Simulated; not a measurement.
Straining CuCl

Level of theory: DFT PBE, scalar-relativistic, plane waves, PAW. (420 eV cutoff, 12×12×6 k-mesh, Gaussian smearing of 0.02 eV, no spin polarisation)

Reference structure (relaxed):

```yaml
crystal:
  lattice:
    - [3.81819, 0.00000, 0.00000]
    - [-1.90910, 3.30665, 0.00000]
    - [0.00000, 0.00000, 6.32358]
  atoms:
    - { symbol: Cu, position: [0.66667, 0.33333, 0.87195] }
    - { symbol: Cu, position: [0.33333, 0.66667, 0.37195] }
    - { symbol: Cl, position: [0.66667, 0.33333, 0.50305] }
    - { symbol: Cl, position: [0.33333, 0.66667, 0.00305] }
```

Deformation: all cell vectors scaled alike, the atoms relaxed, all within the symmetry that the strain leaves. Energies are extrapolated to zero smearing. Gaps are Kohn–Sham gaps over the whole zone.

| strain (%) | ΔE (meV/atom) | a (Å) | b (Å) | c (Å) | gap (eV) |
| --- | --- | --- | --- | --- | --- |
| -4.5 | 66.3 | 3.646 | 3.646 | 6.039 | 0.86 |
| -3.0 | 27.6 | 3.704 | 3.704 | 6.134 | 0.75 |
| -1.5 | 6.4 | 3.761 | 3.761 | 6.229 | 0.65 |
| +0.0 | 0.0 | 3.818 | 3.818 | 6.324 | 0.56 |
| +1.5 | 5.8 | 3.875 | 3.875 | 6.418 | 0.48 |
| +3.0 | 21.7 | 3.933 | 3.933 | 6.513 | 0.41 |
| +4.5 | 46.0 | 3.990 | 3.990 | 6.608 | 0.36 |

Problem. What stiffness (1/V) d²E/dε² at zero strain does a cubic fit over all points give?

Solution. A cubic fit gives (1/V) d²E/dε² = 446 GPa at zero strain (nine times the bulk modulus at fixed shape).

Problem. How fast does the gap move with strain on either side?

Solution. -59 meV per percent on the compressed side and -52 meV per percent on the stretched side; it is direct at -1.5 %, direct at zero and direct at +1.5 %.

This wurtzite form isn't the usual stable structure of the compound.

Time and hardware: 14 of the runs behind this (inputs of 4 atoms) needed 14 to 31 s of wall time each (median 19 s), on one thread of Arm Neoverse V2. Among them: PBE single point, 14 s; PBE relaxation (6 runs), 23 to 31 s each. Launch command: `dft run input.yaml --threads 1 --pin off --max-ram 2560MiB --backend cpu --events-out ev --progress --plain --runs-dir out`. Each time covers all that its run computed. The hosts were shared with other jobs. The program was a development build.
